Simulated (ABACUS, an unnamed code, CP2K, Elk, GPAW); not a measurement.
**The equilibrium volume of ZnS**

**What was measured.** The equilibrium volume of ZnS (F-43m) is reported as 19.78 Å³/atom at 300 K (a printed reference work). The runs below try to reproduce it.

Space group F-43m (No. 216). a = 5.404 Å, b = 5.404 Å, c = 5.404 Å, α = 90.00°, β = 90.00°, γ = 90.00°
| atom | site | symmetry | x | y | z |
| --- | --- | --- | --- | --- | --- |
| Zn | 4c | -43m | 0.2500 | 0.2500 | 0.2500 |
| S | 4a | -43m | 0.0000 | 0.0000 | 0.0000 |

```csv
rung,level,program and potentials,cutoff (eV),k mesh,smearing,task,core time,chip,equilibrium volume (Å³/atom),miss,notes
GGA,PBE,"unnamed code, all-electron LAPW, scalar-relativistic",-,9 × 9 × 9,fermi-dirac 0.05,relaxation of cell and atoms,24 s,Arm Neoverse V2,20.16,+1.9 %,-
GGA,revPBE,"unnamed code, all-electron LAPW, scalar-relativistic",-,9 × 9 × 9,fermi-dirac 0.05,relaxation of cell and atoms,26 s,Intel Xeon Platinum 8375C Ice Lake,20.72,+4.8 %,-
GGA + dispersion,revPBE+D3(zero damping),"GPAW, the program's PAW data sets (release 1.2.1) made for this functional",600,7 × 7 × 7,fermi-dirac 0.05,equation of state,-,Intel Xeon Platinum 8488C Sapphire Rapids,19.28,-2.5 %,-
GGA + dispersion,BLYP+D3(BJ),"GPAW, PAW data sets generated for this functional",600,7 × 7 × 7,fermi-dirac 0.05,equation of state,-,Arm Neoverse V2,19.35,-2.2 %,-
GGA + dispersion,PBEsol+D4,"GPAW, PAW data sets generated for this functional",600,7 × 7 × 7,fermi-dirac 0.05,equation of state,-,Intel Xeon Platinum 8488C Sapphire Rapids,18.88,-4.6 %,-
GGA + dispersion,RPBE+D3(zero damping),"GPAW, the program's PAW data sets (release 1.2.1) made for this functional",600,7 × 7 × 7,fermi-dirac 0.05,equation of state,-,Arm Neoverse V2,19.68,-0.5 %,-
GGA + dispersion,PBE+D4,"GPAW, GPAW PAW data sets (gpaw-data 1.2.1)",600,7 × 7 × 7,fermi-dirac 0.05,equation of state,-,Arm Neoverse V2,19.47,-1.6 %,-
GGA + dispersion,BLYP+D3(zero damping),"GPAW, PAW data sets generated for this functional",600,7 × 7 × 7,fermi-dirac 0.05,equation of state,-,Arm Neoverse V1,19.59,-1.0 %,-
GGA + dispersion,PBEsol+D3(zero damping),"GPAW, PAW data sets generated for this functional",600,7 × 7 × 7,fermi-dirac 0.05,equation of state,-,Intel Xeon Platinum 8259CL Skylake/Cascade Lake,18.72,-5.4 %,-
GGA,PW91,"GPAW, PAW data sets generated for this functional",600,7 × 7 × 7,fermi-dirac 0.05,equation of state,-,Intel Xeon Platinum 8259CL Skylake/Cascade Lake,20.08,+1.5 %,-
GGA,PBEsol,"ABACUS, PseudoDojo NC SR 0.4.1 PBEsol standard, plane waves",1143,9 × 9 × 9,fermi-dirac 0.05,equation of state,-,Intel Xeon 6975P-C Granite Rapids,19.20,-2.9 %,-
GGA,PBE,"GPAW, SG15 ONCV 1.2",1100,7 × 7 × 7,fermi-dirac 0.05,equation of state,-,Intel Xeon Platinum 8259CL Skylake/Cascade Lake,20.22,+2.2 %,-
LDA,LDA,"CP2K, GTH_POTENTIALS Zn GTH-PADE-q12, S GTH-PADE-q6; TZVP-MOLOPT-PBE-GTH basis",-,9 × 9 × 9,fermi-dirac 0.05,equation of state,-,Arm Neoverse V1,18.67,-5.6 %,atomic basis
GGA,PBEsol,"Elk, all-electron APW+lo, large basis",-,9 × 9 × 9,fermi-dirac 0.05,equation of state,-,Arm Neoverse V2,19.22,-2.8 %,-
```

Times are single runs on shared hosts and different chips, so they are rough; meshes, cutoffs and the tasks' sizes weigh on the time. All rows: no spin polarisation. Smearing widths are in eV. Meshes differ between rows, which moves values too. Meshes are those of the run's cell of 2 atoms unless a note names another. Relaxations start from the cell shown or near it and stop with a little pressure left. Misses use the values as printed. Runs on faulty files, with rough fits or with known faults for this quantity aren't shown. No row holds spin-orbit coupling.

By rung: GGA 19.20 to 20.72; GGA + dispersion 18.72 to 19.68; LDA in atomic bases 18.67 (Å³/atom). Measured: 19.78 Å³/atom at 300 K (a printed reference work). Closest, coarse meshes and atomic bases left aside, is RPBE+D3(zero damping) (-0.5 %), and PBE misses by +1.9 % to +2.2 % on plain settings. The runs are for a static lattice, while measurements hold temperature and zero-point motion.
